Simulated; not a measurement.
# Field gradients at the nuclei in KBaYB2O6

The cell is a computed structure from the Materials Project (it need not be an observed phase), taken as it stands.

```cif
data_KBaYB2O6
_symmetry_space_group_name_H-M 'R3m:H'
_symmetry_Int_Tables_number 160
_cell_length_a 5.4740
_cell_length_b 5.4740
_cell_length_c 18.1709
_cell_angle_alpha 90.000
_cell_angle_beta 90.000
_cell_angle_gamma 120.000
loop_
_atom_site_label
_atom_site_type_symbol
_atom_site_symmetry_multiplicity
_atom_site_Wyckoff_symbol
_atom_site_fract_x
_atom_site_fract_y
_atom_site_fract_z
K K 3 a 0.0000 0.0000 0.7802
Ba Ba 3 a 0.0000 0.0000 0.2077
Y Y 3 a 0.0000 0.0000 0.0020
B4 B 3 a 0.0000 0.0000 0.4132
B5 B 3 a 0.0000 0.0000 0.5898
O6 O 9 b 0.2941 0.1470 0.4129
O9 O 9 b 0.7068 0.8534 0.5892
```

One atom of each set is listed; the run and its k-mesh use a cell of 11 atoms with edges of 6.83, 6.83, 6.83 Å.

The numbers come from a DFT calculation (PBE, plane waves and PAW, scalar-relativistic, 420 eV cutoff, Γ-centred 5×5×5 k-points, Fermi–Dirac smearing 0.02 eV).

Conventions: |V_zz| ≥ |V_yy| ≥ |V_xx|, η = (V_xx − V_yy)/V_zz, C_Q = eQV_zz/h.

⁴¹K: I = 3/2, Q = 73.40 mb; Ba-135: I = 3/2, Q = 153.0 mb; ¹¹B: I = 3/2, Q = 40.59 mb; O-17: I = 5/2, Q = -25.58 mb. Q values from Pyykkö, Mol. Phys. 116, 1328 (2018).

Problem. What field gradients does the calculation give at each kind of site?

Solution. 

```csv
site,atoms,first shell,"V_xx, V_yy, V_zz (10²¹ V/m²)",η,C_Q (MHz)
K,1,9 O at 2.81–3.13 Å,"-1.62, -1.62, 3.24",0.00,5.76
Ba,1,9 O at 2.88–2.92 Å,"-4.70, -4.70, 9.41",0.00,34.8
Y,1,6 O at 2.26–2.28 Å,"1.45, 1.45, -2.89",0.00,–
B4,1,3 O at 1.39 Å,"-1.28, -1.28, 2.57",0.00,2.52
B5,1,3 O at 1.39 Å,"-1.27, -1.27, 2.54",0.00,2.49
O6,3,"1 B at 1.39 Å, 1 Y at 2.26 Å, angle 142°; also 2 K at 2.81 Å, 1 Ba at 2.92 Å","0.95, 5.51, -6.46",0.71,4.00
O9,3,"1 B at 1.39 Å, 1 Y at 2.28 Å, angle 140°; also 2 Ba at 2.88 Å, 1 K at 3.13 Å","0.14, 4.72, -4.86",0.94,3.00
```

An axis of threefold or higher order runs through K, Ba, Y, B4 and B5, so V_zz lies along it and η is zero. At O6 V_zz stands upright on the plane of its two bonds (within 1°).

Y has no stable isotope with a ground-state quadrupole moment in the table, so no C_Q is given.

Without spin–orbit coupling (the program notes it for Ba and Y) the gradients can shift by some per cent, and by up to a factor of two, as the program warns. Where η is near 1 the sign of V_zz means little.

Cost: a run of the calculation behind this (11 atoms in its input) needed 50 s (wall time) on one thread of Intel Xeon Platinum 8488C (Sapphire Rapids). Command: `dft run input.yaml --threads 1 --pin off --max-ram 2560MiB --backend cpu --events-out ev --progress --plain --runs-dir out`. The host was shared with other jobs. The program was a development build.
